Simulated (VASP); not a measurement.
HBr: single point with PBE

The system is HBr.

```xyz
2
Lattice="0.0000 2.8200 3.0315 2.7775 0.0000 3.0315 2.7775 2.8200 0.0000" Properties=species:S:1:pos:R:3 pbc="T T T"
Br    2.7775    2.8200    3.0315
H     0.0000    0.0000    0.0000
```

| Quantity | Value |
| --- | --- |
| Program | VASP 6.6.1 |
| Task | single point |
| Functional | PBE |
| Potentials or basis | VASP PAW PBE potentials, release 64 (Br, H) |
| Cutoff | 520 eV |
| k mesh | 10 × 10 × 10 |
| Occupations | fermi-dirac, width 0.02 eV |
| Spin | no spin polarisation |
| Dipole correction | no |
| Further INCAR settings | ALGO = Fast; EDIFF = 1e-06; NBANDS = 11 |

```
Pressure               : -7.1 GPa
Band gap on the k mesh : none (metal or under the smearing width)
```

Stress tensor (GPa, compression positive):
```
-9.34  0.00  0.00
 0.00 -8.06  0.00
 0.00  0.00 -3.87
```

Levels at points of the mesh, in eV from the Fermi level:
| k point | band 1 | band 2 | band 3 | band 4 | band 5 | band 6 | band 7 | band 8 | band 9 |
| --- | --- | --- | --- | --- | --- | --- | --- | --- | --- |
| (0.00, 0.00, 0.00) | -13.31 | -0.51 | -0.04 | -0.01 | 0.07 | 9.90 | 11.04 | 11.57 | 11.68 |
| (0.50, 0.00, 0.00) | -12.98 | -3.15 | -0.28 | -0.12 | 2.00 | 7.12 | 9.82 | 10.41 | 13.44 |
| (0.50, 0.50, 0.00) | -12.95 | -1.85 | -0.62 | -0.55 | -0.52 | 8.62 | 11.40 | 13.58 | 14.26 |
| (0.50, 0.00, 0.50) | -12.86 | -1.89 | -0.94 | -0.59 | -0.55 | 8.40 | 12.13 | 13.26 | 13.30 |
| (0.00, 0.50, 0.50) | -12.85 | -1.89 | -0.94 | -0.61 | -0.60 | 8.33 | 12.30 | 13.32 | 13.33 |

Wall time 45 s on 1 thread of Intel(R) Xeon(R) Platinum 8488C (Sapphire Rapids), with other jobs on the host, peak memory 0.23 GiB.
